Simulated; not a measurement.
# Two self-consistent states of Sr2CuO3

Aim: solve Sr2CuO3 (a crystal from a database, its volume scaled a little) from each of its saved states, at one geometry and mesh, and see which is lowest and how they differ.

Method: DFT, PBE, with U = 3.16 eV and J = 0.7 eV on Cu d, plane waves, PAW.

### 1 The cell

It takes space group Immm (No. 71, orthorhombic). Conventional cell: a = 3.472 Å, b = 3.897 Å, c = 12.640 Å, α = 90.00°, β = 90.00°, γ = 90.00°. Sr (site symmetry mm2) has 7 O at 2.51 to 2.61 Å as nearest neighbours. Around Cu (site symmetry mmm) lie 4 O at 1.95 Å. Around O (site symmetry mm2) lie 1 Cu at 1.95 Å and 5 Sr at 2.51 to 2.61 Å. O (site symmetry mmm) has 2 Cu at 1.95 Å and 4 Sr at 2.55 Å as nearest neighbours.

Structure file:

```
Sr Cu O
1.0
     0.00000    0.00000    3.47179
   -12.63991    3.89717    0.00000
     6.31996    1.94859   -1.73590
Sr Cu O
4 2 6
Direct
  0.42620 0.07380 0.85240
  0.92620 0.57380 0.85240
  0.07380 0.42620 0.14760
  0.57380 0.92620 0.14760
  0.25000 0.25000 0.50000
  0.75000 0.75000 0.50000
  0.32700 0.17300 0.65400
  0.82700 0.67300 0.65400
  0.17300 0.32700 0.34600
  0.67300 0.82700 0.34600
  0.00000 0.00000 0.00000
  0.50000 0.50000 0.00000
```

The states: A, no atom with a moment over 0.3 μB (no spin polarisation); B, Cu5 down, Cu6 up (collinear spin). Each run reads its own saved solution as saved_state.

### 2 Run from state A

input.yaml reads:

```yaml
crystal:
  lattice:
    - [0.0, 0.0, 3.47179129]
    - [-12.63991043, 3.89717289, 0.0]
    - [6.31995521, 1.94858644, -1.73589564]
  atoms:
    - { symbol: Sr, position: [0.4262, 0.0738, 0.8524] }
    - { symbol: Sr, position: [0.9262, 0.5738, 0.8524] }
    - { symbol: Sr, position: [0.0738, 0.4262, 0.1476] }
    - { symbol: Sr, position: [0.5738, 0.9262, 0.1476] }
    - { symbol: Cu, position: [0.25, 0.25, 0.5] }
    - { symbol: Cu, position: [0.75, 0.75, 0.5] }
    - { symbol: O, position: [0.327, 0.173, 0.654] }
    - { symbol: O, position: [0.827, 0.673, 0.654] }
    - { symbol: O, position: [0.173, 0.327, 0.346] }
    - { symbol: O, position: [0.673, 0.827, 0.346] }
    - { symbol: O, position: [0.0, 0.0, 0.0] }
    - { symbol: O, position: [0.5, 0.5, 0.0] }
kpoints:
  mp_grid: { grid: [6, 3, 6], shift: [0, 0, 0] }
magnetization:
  spin_polarized: false
scf:
  occupations: { method: gaussian, width: 0.0354 }
  lower_state_search: "off"
  max_iter: 200
hamiltonian:
  pseudopotentials: { kind: paw }
  xc: pbe
  hubbard:
    projectors: all-electron-ortho-atomic
    sites: [{ species: Cu, l: d, u: 3.16, j: 0.7 }]
basis:
  ecutwfc: 420
  fft_grid_basis: typed
output:
  forces: true
  stress: true
  eigenvalues: true
  bader: true
  populations: true
  elf: true
  write_potential: true
  volumetric_format: npy
  dos:
    e_range: [-12, 8]
    de: 0.05
    projected: { site_lists: { Cu: [Cu], O: [O], Sr: [Sr] } }
checkpoint:
  read: saved_state
```

The program printed (excerpt; [...] marks lines left out):

```text
Warning: checkpoint.read: basis.xc_grid differs: saved 1, current 2 (points along each axis for each point of the dense box; where the key is left out runs that use forces, runs that use the stress, dielectric runs by a finite field, finite-displacement phonons, runs of [...]
Warning: RAYON_NUM_THREADS=2 ignored (pool sized by the plan → 2); use --threads N
Sr: projections on atomic orbitals take those of the free atom [Ar 3d10] 4s2 4p6 5s2, of charge +0.00 (hamiltonian.pseudopotentials.projection_atoms); the dataset's partial waves leave at most 2.8e-6 of an orbital's norm unspanned inside its sphere
Cu: projections on atomic orbitals take those of the free atom [Ne] 3s2 3p6 3d10 4s1, of charge +0.00 (hamiltonian.pseudopotentials.projection_atoms); the dataset's partial waves leave at most 2.0e-6 of an orbital's norm unspanned inside its sphere
O: projections on atomic orbitals take those of the free atom [He] 2s2 2p4, of charge +0.00 (hamiltonian.pseudopotentials.projection_atoms); the dataset's partial waves leave at most 1.9e-8 of an orbital's norm unspanned inside its sphere
[...]
Pseudopotentials: kind: paw
Pseudopotential: Sr, paw, valence charge 10, recommended cutoff 420 eV (normal), Sr.paw
Pseudopotential: Cu, paw, valence charge 19, recommended cutoff 420 eV (normal), Cu.paw
Pseudopotential: O, paw, valence charge 6, recommended cutoff 420 eV (normal), O.paw
Functional definition: PBE
[...]
Crystal: 12 atoms, lattice volume = 171.020 Å³
[...]
  site 5 (l=d): U=3.1600  J=0.7000  Tr N=9.4871  E_int=115.332345  E_dc=114.788213  E_U=0.544132
--- Forces (eV/Å), atoms counted from 1 ---
  atom   1  Sr     0.13250231     0.00005614     0.00000000
  atom   2  Sr     0.13250231     0.00005614     0.00000000
  atom   3  Sr    -0.13250231    -0.00005614    -0.00000000
  atom   4  Sr    -0.13250231    -0.00005614    -0.00000000
  atom   5  Cu     0.00000000     0.00000000     0.00000000
  atom   6  Cu     0.00000000     0.00000000     0.00000000
  atom   7  O      0.35906917     0.00020703     0.00000000
  atom   8  O      0.35906917     0.00020703     0.00000000
[...]
--- Stress (GPa, compression-positive) ---
        4.541910      -0.000197       0.000000
       -0.000197       6.046992       0.000000
        0.000000       0.000000       4.085627
  P = ⅓ Tr σ = 4.8915 GPa (48.915 kbar)
--- Band table (eV; the first three rows and the last of 34) ---
[...]
Occupation matrices written to <dir>
--- Löwdin populations: 12 sites ---
  site symbol       q [e]
     0     Sr      8.3280
     1     Sr      8.3280
     2     Sr      8.3280
     3     Sr      8.3280
     4     Cu     18.1337
     5     Cu     18.1337
     6      O      7.1975
     7      O      7.1975
     8      O      7.1975
     9      O      7.1975
    10      O      7.1180
    11      O      7.1180
  spilling = 0.012234 (of n_electrons = 114.000000)
--- Bader charges: 12 sites ---
  site symbol  charge [e]  shift [e]
     0     Sr      1.5131     0.0001
     1     Sr      1.5131     0.0001
     2     Sr      1.5131     0.0001
     3     Sr      1.5131     0.0001
     4     Cu      0.8087     0.0066
     5     Cu      0.8087     0.0066
     6      O     -1.3153     0.0016
     7      O     -1.3153     0.0016
     8      O     -1.3153     0.0016
     9      O     -1.3153     0.0016
    10      O     -1.2043     0.0031
    11      O     -1.2043     0.0031
  estimated error of the sums over rays = 3.2e-4 e
```

Run time: 38 s. Hardware: 2 threads of an x86-64 CPU, shared host; peak memory 0.98 GiB.

### 3 State A: levels and charges

States per cell by energy window, from dos.tsv and pdos.tsv (tetrahedra; eV from the Fermi level):

| from | to | total | Cu d | O p |
| --- | --- | --- | --- | --- |
| -7.0 | -6.0 | 1.62 | 0.42 | 0.97 |
| -6.0 | -5.0 | 4.78 | 1.95 | 2.42 |
| -5.0 | -4.0 | 13.05 | 7.27 | 5.07 |
| -4.0 | -3.0 | 9.59 | 4.07 | 4.60 |
| -3.0 | -2.0 | 13.03 | 2.34 | 9.65 |
| -2.0 | -1.0 | 10.60 | 2.13 | 7.89 |
| -1.0 | 0.0 | 1.33 | 0.56 | 0.64 |
| 0.0 | 1.0 | 2.00 | 0.76 | 1.10 |
| 1.0 | 2.0 | 0.31 | 0.00 | 0.02 |
| 2.0 | 3.0 | 1.84 | 0.06 | 0.23 |
| 3.0 | 4.0 | 2.24 | 0.05 | 0.30 |
| 4.0 | 5.0 | 4.50 | 0.02 | 0.30 |

Gathered by element (positive charge: electrons given up): Löwdin charges also hold the electrons that the projection spills.

| element | atoms | Bader charge (e) | Bader volume (Å³) | Löwdin charge (e) |
| --- | --- | --- | --- | --- |
| Sr | 4 | +1.51 | 16.2 | +1.67 |
| Cu | 2 | +0.81 | 12.2 | +0.87 |
| O | 6 | -1.32 to -1.20 | 11.8 to 14.6 | -1.20 to -1.12 |

Löwdin charges rest on a small set of atomic orbitals that misses 1.2 % of the electrons, so they need not add up to the cell's charge and can differ from Bader's even in sign.

Eigenvalues of the corrected shells' occupation matrices:

| atom | shell | spin | eigenvalues |
| --- | --- | --- | --- |
| Cu5 | d | each | 0.79 0.96 1.00 1.00 1.00 |
| Cu6 | d | each | 0.79 0.96 1.00 1.00 1.00 |

### 4 State B: the run

input.yaml reads:

```yaml
crystal:
  lattice:
    - [0.0, 0.0, 3.47179129]
    - [-12.63991043, 3.89717289, 0.0]
    - [6.31995521, 1.94858644, -1.73589564]
  atoms:
    - { symbol: Sr, position: [0.4262, 0.0738, 0.8524], spin: 0.0 }
    - { symbol: Sr, position: [0.9262, 0.5738, 0.8524], spin: 0.0 }
    - { symbol: Sr, position: [0.0738, 0.4262, 0.1476], spin: 0.0 }
    - { symbol: Sr, position: [0.5738, 0.9262, 0.1476], spin: 0.0 }
    - { symbol: Cu, position: [0.25, 0.25, 0.5], spin: 1.0 }
    - { symbol: Cu, position: [0.75, 0.75, 0.5], spin: 1.0 }
    - { symbol: O, position: [0.327, 0.173, 0.654], spin: 0.0 }
    - { symbol: O, position: [0.827, 0.673, 0.654], spin: 0.0 }
    - { symbol: O, position: [0.173, 0.327, 0.346], spin: 0.0 }
    - { symbol: O, position: [0.673, 0.827, 0.346], spin: 0.0 }
    - { symbol: O, position: [0.0, 0.0, 0.0], spin: 0.0 }
    - { symbol: O, position: [0.5, 0.5, 0.0], spin: 0.0 }
  symmetry: { detect: false, time_reversal: true }
kpoints:
  mp_grid: { grid: [6, 3, 6], shift: [0, 0, 0] }
  band_path:
    path:
      - [0.0, 0.0, 0.0]
      - [0.0, 1.0, -0.5]
      - [-0.46227848, 1.0, -0.26886076]
      - [-0.53772152, 0.0, 0.26886076]
      - [0.0, 0.0, 0.0]
      - [0.0, -0.54753149, -0.27376574]
      - [0.0, 0.54753148, -0.72623426]
      - [0.0, 1.0, -0.5]
      - [0.0, 0.0, 0.0]
      - [-0.5, 0.5, 0.0]
      - [-0.5, 0.0, -0.25]
    npoints: 6
magnetization:
  spin_polarized: true
scf:
  occupations: { method: gaussian, width: 0.0354 }
  lower_state_search: "off"
  max_iter: 200
hamiltonian:
  pseudopotentials: { kind: paw }
  xc: pbe
  hubbard:
    projectors: all-electron-ortho-atomic
    sites: [{ species: Cu, l: d, u: 3.16, j: 0.7 }]
basis:
  ecutwfc: 420
  fft_grid_basis: typed
output:
  forces: true
  stress: true
  eigenvalues: true
  bader: true
  populations: true
  elf: true
  write_potential: true
  volumetric_format: npy
  dos:
    e_range: [-12, 8]
    de: 0.05
    projected: { site_lists: { Cu: [Cu], O: [O], Sr: [Sr] } }
checkpoint:
  read: saved_state
```

The program printed (excerpt; [...] marks lines left out):

```text
Warning: checkpoint.read: basis.xc_grid differs: saved 1, current 2 (points along each axis for each point of the dense box; where the key is left out runs that use forces, runs that use the stress, dielectric runs by a finite field, finite-displacement phonons, runs of [...]
Warning: RAYON_NUM_THREADS=2 ignored (pool sized by the plan → 2); use --threads N
Sr: projections on atomic orbitals take those of the free atom [Ar 3d10] 4s2 4p6 5s2, of charge +0.00 (hamiltonian.pseudopotentials.projection_atoms); the dataset's partial waves leave at most 2.8e-6 of an orbital's norm unspanned inside its sphere
Cu: projections on atomic orbitals take those of the free atom [Ne] 3s2 3p6 3d10 4s1, of charge +0.00 (hamiltonian.pseudopotentials.projection_atoms); the dataset's partial waves leave at most 2.0e-6 of an orbital's norm unspanned inside its sphere
O: projections on atomic orbitals take those of the free atom [He] 2s2 2p4, of charge +0.00 (hamiltonian.pseudopotentials.projection_atoms); the dataset's partial waves leave at most 1.9e-8 of an orbital's norm unspanned inside its sphere
[...]
Pseudopotentials: kind: paw
[...]
WARN: the starting moments were not kept: 1 of 2 ended reversed and 1 kept their direction, counting a site from 0.1 of the cell's largest site moment. The largest reversed, site 4 (counted from 0, in the order of the report's site_moments_mub), started with +1.0 μB and closes at -3.9e-1 [...]
  P = ⅓ Tr σ = 4.9821 GPa (49.821 kbar)
--- Band table (eV; the first three rows and the last of 112) ---
[...]
Occupation matrices written to <dir>
--- Löwdin populations: 12 sites ---
  site symbol       q [e]    m [muB]
     0     Sr      8.3293    -0.0020
     1     Sr      8.3293     0.0020
     2     Sr      8.3293    -0.0020
     3     Sr      8.3293     0.0020
     4     Cu     18.0894    -0.3419
     5     Cu     18.0893     0.3419
     6      O      7.2065    -0.0817
     7      O      7.2065     0.0817
     8      O      7.2065    -0.0817
     9      O      7.2065     0.0817
    10      O      7.1341     0.0000
    11      O      7.1341     0.0000
  spilling = 0.012369 (of n_electrons = 114.000000)
--- Bader charges: 12 sites ---
  site symbol  charge [e]  shift [e]    m [muB]
     0     Sr      1.5128     0.0001    -0.0047
     1     Sr      1.5128     0.0001     0.0047
     2     Sr      1.5128     0.0001    -0.0047
     3     Sr      1.5127     0.0001     0.0047
     4     Cu      0.8467     0.0065    -0.3722
     5     Cu      0.8467     0.0065     0.3722
     6      O     -1.3241     0.0017    -0.0694
     7      O     -1.3241     0.0017     0.0694
     8      O     -1.3242     0.0017    -0.0694
     9      O     -1.3242     0.0017     0.0694
    10      O     -1.2239     0.0030     0.0000
    11      O     -1.2239     0.0030     0.0000
  estimated error of the sums over rays = 3.4e-4 e
```

It took 1.9 min on 2 threads of an x86-64 CPU, shared host; peak memory 1.9 GiB.

### 5 State B: levels and charges

Counts of states in windows (eV from the Fermi level; tetrahedra), total and projected:

| from | to | total | up | down | Cu d | O p |
| --- | --- | --- | --- | --- | --- | --- |
| -7.0 | -6.0 | 2.00 | 1.00 | 1.00 | 0.82 | 0.98 |
| -6.0 | -5.0 | 5.10 | 2.55 | 2.55 | 2.32 | 2.31 |
| -5.0 | -4.0 | 12.87 | 6.44 | 6.44 | 7.74 | 4.50 |
| -4.0 | -3.0 | 8.74 | 4.38 | 4.38 | 3.61 | 4.24 |
| -3.0 | -2.0 | 12.67 | 6.34 | 6.34 | 1.97 | 9.62 |
| -2.0 | -1.0 | 11.57 | 5.78 | 5.78 | 1.88 | 9.04 |
| -1.0 | 0.0 | 1.04 | 0.52 | 0.52 | 0.32 | 0.64 |
| 0.0 | 1.0 | 2.00 | 1.00 | 1.00 | 0.86 | 0.98 |
| 1.0 | 2.0 | 0.29 | 0.14 | 0.14 | 0.00 | 0.02 |
| 2.0 | 3.0 | 1.82 | 0.91 | 0.91 | 0.06 | 0.23 |
| 3.0 | 4.0 | 2.15 | 1.08 | 1.08 | 0.05 | 0.31 |

On the mesh the valence top lies at -0.49 eV and the conduction bottom at 0.49 eV on this scale.

Gathered by element (positive charge: electrons given up): Löwdin charges also hold the electrons that the projection spills.

| element | atoms | Bader charge (e) | Bader volume (Å³) | Löwdin charge (e) | Bader moment, size (μB) |
| --- | --- | --- | --- | --- | --- |
| Sr | 4 | +1.51 | 16.2 | +1.67 | 0.00 |
| Cu | 2 | +0.85 | 12.2 | +0.91 | 0.37 |
| O | 6 | -1.32 to -1.22 | 11.8 to 14.6 | -1.21 to -1.13 | 0.00 to 0.07 |

Löwdin charges rest on a small set of atomic orbitals that misses 1.2 % of the electrons, so they need not add up to the cell's charge and can differ from Bader's even in sign.

Eigenvalues of the corrected shells' occupation matrices:

| atom | shell | spin | eigenvalues |
| --- | --- | --- | --- |
| Cu5 | d | up | 0.59 0.96 1.00 1.00 1.00 |
| Cu5 | d | down | 0.94 0.96 1.00 1.00 1.00 |
| Cu6 | d | up | 0.94 0.96 1.00 1.00 1.00 |
| Cu6 | d | down | 0.59 0.96 1.00 1.00 1.00 |

The main site moments: Cu5 down, Cu6 up.

### 6 Comparison

| state | free energy (meV/atom) | largest site moment (μB) | size of the net moment (μB/cell) | gap (eV) | pressure (GPa) | largest force (eV/Å) | SCF cycles |
| --- | --- | --- | --- | --- | --- | --- | --- |
| A | 11.1 | – | – | metal | 4.9 | 0.36 | 9 |
| B | 0.0 | 0.39 | 0.00 | 0.95 | 5.0 | 0.39 | 12 |

State B wins by 11.1 meV per atom over A. They differ in kind: A is a metal, B is gapped. Not all runs allow spin: where it is off, the gap in energy is mostly the cost of forbidding moments, not two ends of one search.

Keep in mind: the k mesh is coarse for a cell without a gap.
